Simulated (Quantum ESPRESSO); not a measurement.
The system is TaS2.

```
Ta S
1.0
     3.31400    0.00000    0.00000
    -1.65700    2.87001    0.00000
     0.00000    0.00000   12.09700
Ta S
2 4
Cartesian
  0.0000 0.0000 3.0242
  0.0000 0.0000 9.0727
  0.0000 1.9133 1.4662
  1.6570 0.9567 7.5147
  0.0000 1.9133 4.5823
  1.6570 0.9567 10.6308
```

Base run:

- Program: Quantum ESPRESSO 7.5
- Functional: LDA
- Potentials or basis: PseudoDojo 0.4.1 SR LDA standard
- Cutoff: 789 eV
- Density cutoff: 3157 eV
- k mesh: 7 × 7 × 2
- Occupations: gaussian, width 0.05 eV
- Spin: collinear spin, antiferromagnetic start
- Starting moments: [1.0, -1.0, 0.0, 0.0, 0.0, 0.0] μB
- Hubbard terms: Ta d U = 5 eV

Its results: band gap on the k mesh none (metal or under the smearing width); pressure -5.6 GPa; net moment 0.00 μB per cell; largest force 0.494 eV/Å.

Problem. The run is repeated on the same cell with these changes: hubbard terms from Ta d U = 5 eV to none. What comes out?

Solution. Band gap on the k mesh none (metal or under the smearing width); pressure -4.9 GPa; net moment 0.00 μB per cell; largest force 0.385 eV/Å.

Wall times with 6 atoms in the input: LDA single point, 71 s; LDA+U single point, 83 s. They ran on 2 MPI ranks of Arm Neoverse V1. This isn't a like-for-like benchmark. The hosts were shared with other jobs.
